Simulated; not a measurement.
Input and command of a calculation (plane waves; scalar-relativistic PAW potentials unless the input names others):

```yaml
crystal:
  lattice:
    - [3.19635992, -0.028078752, -0.061984]
    - [-0.028078752, 3.217465472, 0.028078752]
    - [-0.061984, 0.028078752, 3.19635992]
  atoms:
    - { symbol: Mg, position: [-0.0228157841, 0.0, -0.0228157841] }
    - { symbol: Rh, position: [0.5228157841, 0.5, 0.5228157841] }
basis:
  ecutwfc: "120 eV"
kpoints:
  mp_grid: { grid: [12, 12, 12] }
hamiltonian:
  xc: pbesol
scf:
  occupations: { method: gaussian, width: 0.1 }
  max_iter: 60
output:
  forces: true
  eigenvalues: true
  stress: true
```

```bash
dft run input.yaml --threads 1 --pin off --max-ram 1331MiB --backend cpu --events-out ev --progress --plain --runs-dir out
```

Abridged log:
```
Basis set: ecut = 120 eV, 91 PW (Γ), exchange–correlation on 24×24×24 points (8 copies of the dense FFT grid, shifted against one another)
Bands: 18, of which v1, the nominal top of the filled ones, is band 14 counted from 1 (13 counted from 0)
Symmetry: 2 space group operations
k-points: 476 of 1728 (time reversal used)
SCF iter   1: F=—  HF=-8124.624004 eV  |F-HF|=—  |Δ(HF+E_count)|=         —  Δρ=6.72e-1  dr2=1.33e2  ethr=1.77e-3  ⟨swp⟩=4.0  Hψ=33746  notcnv=0
SCF iter   2: F=—  HF=-8095.506514 eV  |F-HF|=—  |Δ(HF+E_count)|=    2.91e1  Δρ=4.90e-1  dr2=8.25e1  ethr=1.77e-3  ⟨swp⟩=2.2  Hψ=20904  notcnv=0  defer=121
SCF iter   3: F=—  HF=-8061.972858 eV  |F-HF|=—  |Δ(HF+E_count)|=    3.35e1  Δρ=8.76e-2  dr2=2.51e0  ethr=1.77e-3  ⟨swp⟩=4.0  Hψ=22245  notcnv=0  defer=120
SCF iter   4: F=—  HF=-8060.971835 eV  |F-HF|=—  |Δ(HF+E_count)|=    1.00e0  Δρ=6.18e-3  dr2=1.46e-2  ethr=1.77e-3  ⟨swp⟩=2.2  Hψ=20773  notcnv=0  defer=110
SCF iter   5: F=—  HF=-8060.970051 eV  |F-HF|=—  |Δ(HF+E_count)|=   1.78e-3  Δρ=1.51e-3  dr2=9.49e-4  ethr=5.42e-5  ⟨swp⟩=1.8  Hψ=12548  notcnv=0  defer=101
SCF iter   6: F=—  HF=-8060.969912 eV  |F-HF|=—  |Δ(HF+E_count)|=   1.38e-4  Δρ=4.66e-4  dr2=1.08e-4  ethr=3.51e-6  ⟨swp⟩=2.0  Hψ=11087  notcnv=0  defer=101
SCF iter   7: F=—  HF=-8060.969883 eV  |F-HF|=—  |Δ(HF+E_count)|=   2.92e-5  Δρ=6.63e-5  dr2=1.10e-6  ethr=4.02e-7  ⟨swp⟩=2.0  Hψ=11102  notcnv=0  defer=101
SCF iter   8: F=—  HF=-8060.967516 eV  |F-HF|=—  |Δ(HF+E_count)|=   2.37e-3  Δρ=1.09e-4  dr2=3.02e-6  ethr=3.70e-10  ⟨swp⟩=7.2  Hψ=43295  notcnv=0
SCF iter   9: F=—  HF=-8060.967515 eV  |F-HF|=—  |Δ(HF+E_count)|=   1.26e-7  Δρ=7.28e-5  dr2=1.23e-6  ethr=4.06e-9  ⟨swp⟩=1.1  Hψ=8724  notcnv=0
SCF iter  10: F=-8060.967515 eV  HF=-8060.967515 eV  |F-HF|=8.39e-10  |Δ(HF+E_count)|=   3.62e-8  Δρ=2.22e-6  dr2=1.36e-9  ethr=3.70e-10  ⟨swp⟩=2.2  Hψ=28844  notcnv=0
SCF 1 converged in 10 iterations: F = -8060.967515 eV  dr2 = 1.36e-9
SCF converged after 10 iterations
Free energy (F): -8060.967515 eV
Harris-Foulkes:  -8060.967515 eV  (|F-HF|=8.39e-10)
Internal energy: -8060.960824 eV  (E = F + TS)
E sigma→0 (E₀):  -8060.964170 eV
Entropy (-TS):   -0.006691 eV (-3.346 meV/atom)
Fermi energy:    13.053833 eV
--- Forces (eV/Å), atoms counted from 1 ---
  atom   1  Mg     1.80475184     0.00000000     1.80475184
  atom   2  Rh    -1.80422164     0.00000000    -1.80422164
--- Stress (GPa, compression-positive) ---
      -78.355123       4.803486      17.878574
        4.803486     -75.151019      -4.803486
       17.878574      -4.803486     -78.355123
  P = ⅓ Tr σ = -77.2871 GPa (-772.871 kbar)
```

**Question.** What should be changed?

**Answer.** The fault is a cutoff far too low (basis.ecutwfc: 420 → "120 eV", the first being the value of the sound run). Setting it back cures it. The log, from which this was withheld above, says: «Warning: basis.ecutwfc = 120 eV is below the records' recommended 420 eV, and the density's cutoff is lower with it unless basis.ecutrho_ratio is high enough to keep the records' density cutoff: compare with a run at a higher cutoff» The run converged all the same, with an energy at zero smearing 95.2 eV/atom above the reference's, pressure -77.29 GPa, largest force 2.552 eV/Å, no gap on the mesh, so convergence alone doesn't show that an input is right. A reference run from the same start on usual settings converged with pressure -9.79 GPa, largest force 0.969 eV/Å, no gap on the mesh.

Of two timed runs behind this (inputs of 2 atoms), the shorter took 9.4 s of wall time and the longer 24 s, on one thread (processor not recorded). Among them: PBEsol single point, 24 s. The program was a development build.
